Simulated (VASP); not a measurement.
CaS (Oldhamite):

```
CELL_PARAMETERS angstrom
0.00000 2.84300 2.84300
2.84300 0.00000 2.84300
2.84300 2.84300 0.00000
ATOMIC_POSITIONS crystal
Ca 0.00000 0.00000 0.00000
S 0.50000 0.50000 0.50000
```

Base run:

```yaml
Program: VASP 6.6.1
Functional: HSE06
Potentials_or_basis: VASP PAW PBE potentials, release 64 (Ca_sv, S)
Cutoff: 520 eV
k_mesh: 6 × 6 × 6
Occupations: gaussian, width 0.02 eV
Spin: no spin polarisation
```

Its results: band gap on the k mesh 3.41 eV, indirect (least direct gap 4.32 eV); pressure 0.6 GPa.

Q: The run is repeated on the same cell with these changes: functional from HSE06 to PBE0. What comes out?

A: Band gap on the k mesh 4.09 eV, indirect (least direct gap 5.02 eV); pressure 0.5 GPa.

Caveats: the PAW data sets were made with another functional, which shifts forces and pressure a little.

Wall-clock times with 2 atoms in the input: PBE0 band structure, 19 min; HSE06 band structure, 20 min. They ran on 4 MPI ranks of Intel Xeon Platinum 8375C (Ice Lake). The times give a sense of scale, and aren't a controlled comparison. The hosts were shared with other jobs.
